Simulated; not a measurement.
# CuAu (R-3m): a series of runs

Runs on CuAu. Level: LDA. Tasks: single point, equation of state.

Program: an electronic-structure code. These are calculated values, not measurements. Logs are shortened: lines on timing, memory, paths and dates and some standing lists are left out, and cuts for length are marked.

### 1 The crystal as given

It takes space group R-3m (No. 166, trigonal). The conventional cell has a = 2.886 Å, b = 2.886 Å, c = 12.769 Å, α = 90.00°, β = 90.00°, γ = 120.00°. Au (site symmetry -3m) is surrounded by 6 Cu at 2.70 Å and 6 Au at 2.89 Å. Cu (site symmetry -3m) is surrounded by 6 Au at 2.70 Å and 6 Cu at 2.89 Å.

The cell comes from a database or a generator and needn't be the stable form of this composition.

### 2 Single point, LDA, 14.43 Å³/atom (volume scaled by 0.94)

Contents of input.yaml:

```yaml
crystal:
  lattice:
    - [1.4135984423, 0.8161414412, 4.1692857537]
    - [-1.4135984423, 0.8161414412, 4.1692857537]
    - [0.0, -1.6322828824, 4.1692857537]
  atoms:
    - { symbol: Au, position: [0.0, 0.0, 0.0] }
    - { symbol: Cu, position: [0.5, 0.5, 0.5] }
hamiltonian:
  xc: lda
  pseudopotentials: { kind: paw }
kpoints:
  mp_grid: { grid: [11, 11, 11] }
scf:
  occupations: { method: fermi_dirac, width: 0.05 }
output:
  forces: true
  stress: true
  eigenvalues: true
```

Potentials or basis: built-in PAW.

The run is started by

```console
dft run input.yaml --threads 2 --pin off --max-ram 5632MiB --backend cpu --events-out ev --progress --plain --runs-dir out
```

Output:

```text
Warning: RAYON_NUM_THREADS=2 ignored (pool sized by the plan → 2); use --threads N
basis.fft_grid_basis auto: the FFT boxes are laid along the combinations [[1, 0, -1], [0, 1, -1], [0, 0, 1]] of the cell's own vectors, 2.827, 2.827 and 4.477 Å long. The dense box has 20×20×30 points. Along the cell's own vectors, as sized, it would have 30×30×30, 2.25 times as many. Of the 12 symmetry operations that the crystal satisfies within crystal.symmetry.tolerance (time reversal apart; of a slab, those that keep its plane) the dense box along the cell's own vectors carries 12, and the one as laid loses 8 of those. basis.fft_grid_basis: typed keeps the cell's own vectors: state it where this run's energies or levels are differenced outside the engine with another run's, or held beside a run that keeps those vectors.
Engine: dft, aarch64-unknown-linux-gnu
Pseudopotentials: kind: paw
Pseudopotential: Au, paw, valence charge 19, recommended cutoff 420 eV (normal), Au.paw
Pseudopotential: Cu, paw, valence charge 19, recommended cutoff 420 eV (normal), Cu.paw
Functional definition: SPW92
  exchange = slater_x
  correlation = pw_c
Crystal: 2 atoms, lattice volume = 28.861 Å³
Basis set: ecut = 420 eV, 553 PW (Γ), FFT grids on a1−a3, a2−a3, a3
Bands: 23, of which v1, the nominal top of the filled ones, is band 19 counted from 1 (18 counted from 0)
Symmetry: 12 space group operations
Space group: R-3m (ITA 166), of the structure as read, at distance tolerance 3.1e-5 Å
k-points: 146 of 1331
Non-local potential: Au, projectors of the file, l = 0: 3, l = 1: 2, l = 2: 2, l = 3: 1
Non-local potential: Cu, projectors of the file, l = 0: 3, l = 1: 2, l = 2: 3, l = 3: 1
PAW form: soft (Blöchl's): semilocal exchange-correlation on the pseudo side does not see the compensation charge
PAW frozen core: Au, regenerated for the run's functional, and the local potential with it (the file was generated under x = pbe(κ = 0.804, μ = 0.2195149727645171), c = pbe(β = 0.06672455060314922))
PAW frozen core: Cu, regenerated for the run's functional, and the local potential with it (the file was generated under x = pbe(κ = 0.804, μ = 0.2195149727645171), c = pbe(β = 0.06672455060314922))
PAW one-centre angular grid: Au, 590 points (default); XC on 64 Gauss nodes
PAW one-centre angular grid: Cu, 590 points (default); XC on 64 Gauss nodes
Initial density: superposition of atomic densities (neutral atoms: chi_scale 0, normalization atom), corrected by the library's trained network
Initial wavefunctions: pseudopotential atomic-orbital guess
Functional: x = slater, c = lda
SCF iter   1: F=—  HF=-19420.613064 eV  |F-HF|=—  |Δ(HF+E_count)|=         —  Δρ=2.09e-2  dr2=6.52e-2  ethr=1.77e-3  ⟨swp⟩=5.6  Hψ=12991  notcnv=0
preconditioner: auto → Kerker (q_TF=auto, 2.856 Å⁻¹)  [metal: Δε(μ)=0.035 eV  Ē_g=10.760 eV  σ=0.050 eV  W_gap=0.17  n_scr=14 (ndim 8)  ℏωp=32.4 eV  f_vac=0.000  D(μ)=0.99/eV (n_scr^D=2)]
SCF iter   2: F=—  HF=-19420.601316 eV  |F-HF|=—  |Δ(HF+E_count)|=   1.17e-2  Δρ=3.41e-3  dr2=1.65e-3  ethr=1.72e-4  ⟨swp⟩=2.0  Hψ=5917  notcnv=0  defer=5
SCF iter   3: F=—  HF=-19420.600563 eV  |F-HF|=—  |Δ(HF+E_count)|=   7.53e-4  Δρ=2.61e-3  dr2=1.10e-3  ethr=4.34e-6  ⟨swp⟩=2.3  Hψ=5448  notcnv=0  defer=5
SCF iter   4: F=—  HF=-19420.600188 eV  |F-HF|=—  |Δ(HF+E_count)|=   3.75e-4  Δρ=2.24e-4  dr2=2.87e-5  ethr=2.91e-6  ⟨swp⟩=2.8  Hψ=5059  notcnv=0  defer=5
SCF iter   5: F=—  HF=-19420.600213 eV  |F-HF|=—  |Δ(HF+E_count)|=   2.48e-5  Δρ=9.09e-5  dr2=4.62e-6  ethr=7.55e-8  ⟨swp⟩=2.0  Hψ=4591  notcnv=0  defer=5
SCF iter   6: F=—  HF=-19420.600212 eV  |F-HF|=—  |Δ(HF+E_count)|=   1.51e-6  Δρ=3.26e-5  dr2=6.28e-7  ethr=1.22e-8  ⟨swp⟩=2.3  Hψ=4982  notcnv=0  defer=5
SCF iter   7: F=—  HF=-19420.600211 eV  |F-HF|=—  |Δ(HF+E_count)|=   1.51e-7  Δρ=1.61e-5  dr2=1.42e-7  ethr=2.63e-10  ⟨swp⟩=5.0  Hψ=13986  notcnv=0
SCF iter   8: F=-19420.600211 eV  HF=-19420.600211 eV  |F-HF|=1.83e-9  |Δ(HF+E_count)|=   3.01e-8  Δρ=2.97e-6  dr2=1.79e-9  ethr=2.63e-10  ⟨swp⟩=4.5  Hψ=11311  notcnv=0
SCF 1 converged in 8 iterations: F = -19420.600211 eV  dr2 = 1.79e-9
SCF converged after 8 iterations
Free energy (F): -19420.600211 eV
Harris-Foulkes:  -19420.600211 eV  (|F-HF|=1.83e-9)
Internal energy: -19420.592382 eV  (E = F + TS)
E sigma→0 (E₀):  -19420.596297 eV
Entropy (-TS):   -0.007830 eV (-3.915 meV/atom)
Fermi energy:    18.894646 eV
--- Per-component energies (eV) ---
  E_band       = -562.934106
  E_kinetic    = 905.914016
  E_local      = -5890.712630  (includes V_loc(G=0)·N_el)
  E_nonlocal   = 478.755978
  E_hartree    = 2579.496754
  E_xc         = -315.878516
  E_vxc        = -390.654879  (∫ρ·V_xc dr)
  E_paw        = -11019.860202  (= ΣΔE_a)
  E_vpaw       = -825.235128  (= ΣTr[D̂ρ^β])
  E_aug_tail   = 0.001456  (compensation charges beyond the density's cutoff)
  E_ewald      = -6159.281617
  E_core_change = 0.972378  (= ΣΔE_core)
  E_smearing   = -0.007830  (= −TS)
  E_closure    = -0.000000  (closes the sum)
  Σ components = -19420.600211   (vs F -19420.600211, Δ=0.00e0)
--- Forces (eV/Å), atoms counted from 1 ---
  atom   1  Au    -0.00000000     0.00000000    -0.00000000
  atom   2  Cu    -0.00000000     0.00000000    -0.00000000
  max |Σ_I F_I| component: 1.01e-28 eV/Å
--- Stress (GPa, compression-positive) ---
       -4.982403       0.000000       0.000000
        0.000000      -4.982403      -0.000000
        0.000000      -0.000000      -3.313850
  P = ⅓ Tr σ = -4.4262 GPa (-44.262 kbar)
--- Band table (eV; the first three rows and the last of 146) ---
  k-point 0: bands = ["-92.6996", "-87.1961", "-50.5449", "-50.5064", "-50.5064", "-38.5429", "-38.3973", "-38.3973", "8.7973", "11.9685", "13.7990", "13.7990", "14.8883", "14.8883", "15.9548", "16.5403", "16.5403", "17.2518", "17.2518", "18.5704", "23.7875", "33.4089", "35.1907"]
  k-point 1: bands = ["-92.6995", "-87.1953", "-50.5446", "-50.5084", "-50.5069", "-38.5409", "-38.4144", "-38.4016", "9.0666", "12.1268", "13.6906", "13.9702", "14.6732", "14.9020", "15.9894", "16.4875", "16.5714", "16.7005", "17.1999", "19.4489", "23.8965", "33.1809", "34.0547"]
  k-point 2: bands = ["-92.6990", "-87.1929", "-50.5439", "-50.5136", "-50.5083", "-38.5357", "-38.4603", "-38.4131", "9.8276", "12.5153", "13.4983", "14.1285", "14.4375", "14.9527", "15.9954", "16.1756", "16.4301", "16.6606", "17.0635", "20.7731", "24.3744", "30.1990", "33.9864"]
  k-point 145: bands = ["-92.6995", "-87.1953", "-50.5442", "-50.5084", "-50.5069", "-38.5426", "-38.4145", "-38.4017", "10.3626", "12.3698", "13.8132", "13.8876", "14.1490", "15.2261", "15.4473", "16.1398", "16.2068", "16.2151", "16.6247", "16.7762", "31.7429", "33.0884", "34.0099"]
```

Run time: 2.8 s. Hardware: 2 threads of Arm Neoverse V2, shared host; peak memory 0.36 GiB.

Results:

```yaml
Free_energy: -19420.6002 eV
Pressure: -4.4 GPa
Band_gap_on_the_k_mesh: none (metal or under the smearing width)
```

Caveat: the PAW data sets come from PBE, with cores solved anew for the run's functional, which leaves a small shift of forces and pressure.

### 3 Single point, LDA, 14.74 Å³/atom (volume scaled by 0.96)

Edit input.yaml of step 2 so:

```diff
@@ -2,5 +2,5 @@
   lattice:
-    - [1.4135984423, 0.8161414412, 4.1692857537]
-    - [-1.4135984423, 0.8161414412, 4.1692857537]
-    - [0.0, -1.6322828824, 4.1692857537]
+    - [1.4235536889, 0.8218891055, 4.1986478884]
+    - [-1.4235536889, 0.8218891055, 4.1986478884]
+    - [0.0, -1.643778211, 4.1986478884]
   atoms:
```

Potentials or basis: built-in PAW.

The run is started by

```console
dft run input.yaml --threads 2 --pin off --max-ram 5632MiB --backend cpu --events-out ev --progress --plain --runs-dir out
```

Run time: 2.8 s. Hardware: 2 threads of Arm Neoverse V2, shared host; peak memory 0.37 GiB.

The run converged. Its results:

```yaml
Free_energy: -19420.5770 eV
Pressure: -7.6 GPa
Band_gap_on_the_k_mesh: none (metal or under the smearing width)
```

Caveat: the PAW data sets come from PBE, with cores solved anew for the run's functional, which leaves a small shift of forces and pressure.

### 4 Single point, LDA, 15.04 Å³/atom (volume scaled by 0.98)

Edit input.yaml of step 3 so:

```diff
@@ -2,5 +2,5 @@
   lattice:
-    - [1.4235536889, 0.8218891055, 4.1986478884]
-    - [-1.4235536889, 0.8218891055, 4.1986478884]
-    - [0.0, -1.643778211, 4.1986478884]
+    - [1.4333716108, 0.8275574853, 4.2276049958]
+    - [-1.4333716108, 0.8275574853, 4.2276049958]
+    - [0.0, -1.6551149707, 4.2276049958]
   atoms:
```

The run is started by

```console
dft run input.yaml --threads 2 --pin off --max-ram 5632MiB --backend cpu --events-out ev --progress --plain --runs-dir out
```

Run time: 2.7 s. Hardware: 2 threads of Arm Neoverse V2, shared host; peak memory 0.37 GiB.

It converged, with:

```yaml
Free_energy: -19420.5423 eV
Pressure: -10.4 GPa
Band_gap_on_the_k_mesh: none (metal or under the smearing width)
```

Caveat: the PAW data sets come from PBE, with cores solved anew for the run's functional, which leaves a small shift of forces and pressure.

### 5 Single point, LDA, 15.35 Å³/atom

Edit input.yaml of step 4 so:

```diff
@@ -2,5 +2,5 @@
   lattice:
-    - [1.4333716108, 0.8275574853, 4.2276049958]
-    - [-1.4333716108, 0.8275574853, 4.2276049958]
-    - [0.0, -1.6551149707, 4.2276049958]
+    - [1.4430568479, 0.8331492596, 4.2561707609]
+    - [-1.4430568479, 0.8331492596, 4.2561707609]
+    - [0.0, -1.6662985192, 4.2561707609]
   atoms:
@@ -19 +19,5 @@
   eigenvalues: true
+  write_density: true
+  write_potential: true
+  elf: true
+  volumetric_format: npy
```

The run is started by

```console
dft run input.yaml --threads 2 --pin off --max-ram 5632MiB --backend cpu --events-out ev --progress --plain --runs-dir out
```

It took 3.9 s on 2 threads of Arm Neoverse V2, shared host; peak memory 0.37 GiB.

It converged, with:

```yaml
Free_energy: -19420.4978 eV
Pressure: -12.8 GPa
Band_gap_on_the_k_mesh: none (metal or under the smearing width)
```

Caveat: the PAW data sets come from PBE, with cores solved anew for the run's functional, which leaves a small shift of forces and pressure.

### 6 Single point, LDA, 15.66 Å³/atom (volume scaled by 1.02)

Contents of input.yaml:

```yaml
crystal:
  lattice:
    - [1.4526137943, 0.8386669652, 4.2843581437]
    - [-1.4526137943, 0.8386669652, 4.2843581437]
    - [0.0, -1.6773339303, 4.2843581437]
  atoms:
    - { symbol: Au, position: [0.0, 0.0, 0.0] }
    - { symbol: Cu, position: [0.5, 0.5, 0.5] }
hamiltonian:
  xc: lda
  pseudopotentials: { kind: paw }
kpoints:
  mp_grid: { grid: [11, 11, 11] }
scf:
  occupations: { method: fermi_dirac, width: 0.05 }
output:
  forces: true
  stress: true
  eigenvalues: true
```

Potentials or basis: built-in PAW.

The run is started by

```console
dft run input.yaml --threads 2 --pin off --max-ram 5632MiB --backend cpu --events-out ev --progress --plain --runs-dir out
```

It took 2.9 s on 2 threads of Arm Neoverse V2, shared host; peak memory 0.37 GiB.

It converged, with:

```yaml
Free_energy: -19420.4447 eV
Pressure: -14.9 GPa
Band_gap_on_the_k_mesh: none (metal or under the smearing width)
```

Caveat: the PAW data sets come from PBE, with cores solved anew for the run's functional, which leaves a small shift of forces and pressure.

### 7 Single point, LDA, 15.97 Å³/atom (volume scaled by 1.04)

Edit input.yaml of step 6 so:

```diff
@@ -2,5 +2,5 @@
   lattice:
-    - [1.4526137943, 0.8386669652, 4.2843581437]
-    - [-1.4526137943, 0.8386669652, 4.2843581437]
-    - [0.0, -1.6773339303, 4.2843581437]
+    - [1.4620466157, 0.8441130071, 4.3121794307]
+    - [-1.4620466157, 0.8441130071, 4.3121794307]
+    - [0.0, -1.6882260143, 4.3121794307]
   atoms:
@@ -19 +19,5 @@
   eigenvalues: true
+  write_density: true
+  write_potential: true
+  elf: true
+  volumetric_format: npy
```

The run is started by

```console
dft run input.yaml --threads 2 --pin off --max-ram 5632MiB --backend cpu --events-out ev --progress --plain --runs-dir out
```

Wall time 4 s (2 threads of Arm Neoverse V2, shared host); peak memory 0.38 GiB.

The run converged. Its results:

| Item | Value |
| --- | --- |
| Free energy | -19420.3842 eV |
| Pressure | -16.6 GPa |
| Band gap on the k mesh | none (metal or under the smearing width) |

Caveat: the PAW data sets come from PBE, with cores solved anew for the run's functional, which leaves a small shift of forces and pressure.

### 8 Single point, LDA, 16.27 Å³/atom (volume scaled by 1.06)

Contents of input.yaml:

```yaml
crystal:
  lattice:
    - [1.4713592656, 0.8494896681, 4.3396462822]
    - [-1.4713592656, 0.8494896681, 4.3396462822]
    - [0.0, -1.6989793362, 4.3396462822]
  atoms:
    - { symbol: Au, position: [0.0, 0.0, 0.0] }
    - { symbol: Cu, position: [0.5, 0.5, 0.5] }
hamiltonian:
  xc: lda
  pseudopotentials: { kind: paw }
kpoints:
  mp_grid: { grid: [11, 11, 11] }
scf:
  occupations: { method: fermi_dirac, width: 0.05 }
output:
  forces: true
  stress: true
  eigenvalues: true
```

The run is started by

```console
dft run input.yaml --threads 2 --pin off --max-ram 5632MiB --backend cpu --events-out ev --progress --plain --runs-dir out
```

Wall time 2.9 s (2 threads of Arm Neoverse V2, shared host); peak memory 0.37 GiB.

Results (log left out):

```
Free energy            : -19420.3174 eV
Pressure               : -18.2 GPa
Band gap on the k mesh : none (metal or under the smearing width)
```

Caveat: the PAW data sets come from PBE, with cores solved anew for the run's functional, which leaves a small shift of forces and pressure.

### 9 Equation of state, LDA

Potentials or basis: built-in PAW.

This step only gathers the single runs of the series.

Results:

```
Equilibrium volume                        : 14.07 Å³/atom (rough: see the caveat)
Bulk modulus at fixed shape and positions : 186 GPa (rough)
```

Energy against volume, from the lowest point:
```
volume (Å³/atom)  energy (meV/atom)
          14.430               0.00
          14.737              11.61
          15.044              28.94
          15.351              51.21
          15.658              77.75
          15.965             107.99
          16.272             141.40
```

Caveat: the minimum lies near or beyond the end of the volumes run; the cell was scaled at fixed shape and fractional positions, which overstates the stiffness of a crystal with free parameters, most of all of layers and chains.
